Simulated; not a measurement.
# BW (Cmcm) under several functionals

Plane-wave DFT with scalar-relativistic PAW potentials. The same structure was relaxed (cell and atoms, symmetry kept) in separate runs at each level. Whether it is the stable form of this composition wasn't checked. No spin polarisation.

```tsv
level	cutoff (eV)	k mesh	V (Å³/atom)	a (Å)	b (Å)	c (Å)	B0 (GPa)
PBE+D3(BJ)	420	14×14×14	10.253	3.154	8.449	3.078	–
PBEsol	420	14×14×14	10.262	3.153	8.445	3.083	–
r2SCAN	500	14×14×14	10.345	3.162	8.457	3.095	359
```

**Question.** Where does PBE (420 eV, k mesh 14×14×14) fall?

**Answer.** V (Å³/atom) 10.491, a (Å) 3.179, b (Å) 8.509, c (Å) 3.102. Its volume is the largest of the set. The usual order of volumes, PBEsol < PBE, holds here (10.262, 10.491 Å³/atom). As a rule PBEsol, built on the gradient expansion of slowly varying densities, lies between LDA and PBE; PBE's stronger gradient term for exchange weakens bonds. Adding D3 to PBE changes the volume by -2.3 %; the term is attractive, so it pulls cells in. In metals the pairwise form ignores screening by the conduction electrons and often pulls in too far. r2SCAN lies 1.4 % under PBE in volume.

Spin–orbit coupling is left out, which can shift energies with elements as heavy as these.

Timing: 8 of the runs behind this (inputs of 4 atoms) needed 2.1 to 4.7 min of wall time each (median 3.4 min), on one thread of Arm Neoverse V1 or Arm Neoverse V2. For example: PBEsol cell relaxation, 2.1 min; r2SCAN cell relaxation, 4.7 min. This isn't a like-for-like benchmark. The hosts were shared, so the times are rough. The program was a development build.
